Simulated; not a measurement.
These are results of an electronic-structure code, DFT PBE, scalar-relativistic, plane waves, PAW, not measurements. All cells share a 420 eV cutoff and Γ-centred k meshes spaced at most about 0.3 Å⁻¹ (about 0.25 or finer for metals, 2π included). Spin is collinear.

Each guess is relaxed in cell and atoms at zero pressure, on a coarse mesh first where it starts far from rest and then on a converged one. The steps can't lower the symmetry of the start, but it can rise. Energies are static (0 K, no zero-point motion).

Two unrelaxed guesses for WBr4:

A.

Space group P6/mmm (No. 191). a = 5.270 Å, b = 5.270 Å, c = 7.234 Å, α = 90.00°, β = 90.00°, γ = 120.00°
```
atom  site  symmetry       x       y       z
   W    1a     6/mmm  0.0000  0.0000  0.0000
  Br    3f       mmm  0.5000  0.0000  0.0000
  Br    1b     6/mmm  0.0000  0.0000  0.5000
```

B.

Space group R3m:H (No. 160). a = 6.888 Å, b = 6.888 Å, c = 12.443 Å, α = 90.00°, β = 90.00°, γ = 120.00°
```tsv
atom	site	symmetry	x	y	z
W	3a	3m	0.3333	0.6667	0.0301
Br	3a	3m	0.3333	0.6667	0.6113
Br	9b	.m	0.1654	0.8346	0.1376
```

Question: Do they relax into the same structure? If not, which is lower?

Answer: No. B ends lower, by 0.87 eV/atom. A: P6/mmm at 34.8 Å³/atom → P6/mmm at 31.9 Å³/atom; B: R3m at 34.1 Å³/atom → R3m at 57.8 Å³/atom. Counting Br atoms around W (those within 1.25 times the shortest such distance or 1.15 times the sum of covalent radii; a plus sign parts nearer from farther groups), the end of A has W 2+6 and the end of B has W 4. End of A. Conventional cell: a = 6.013 Å, c = 5.098 Å. Around W lie 2 Br at 2.55 Å and 6 Br at 3.01 Å; Br on a site of symmetry mmm has 2 W at 3.01 Å and 4 Br at 3.01 Å; Br on a site of symmetry 6/mmm has 2 W at 2.55 Å. End of B. Conventional cell: a = 8.422 Å, c = 14.115 Å. W is surrounded by 4 Br at 2.39 Å; Br on a site of symmetry 3m is surrounded by 1 W at 2.39 Å; Br on a site of symmetry m has 1 W at 2.39 Å.

Ends held by symmetry can be saddle points. Neither end is the lowest form computed: that has space group C2/m (No. 12), is reached from a Materials Project cell and lies 152 meV/atom below the better end. Weakly bound directions are ill-defined at this level, which has no dispersion term (R3m), and this can change margins and order among such cells. Spin–orbit coupling, which can matter for W, is left out. Another magnetic order may lie lower. Some candidate types were left out of the draw beforehand, so a known form may be missing.
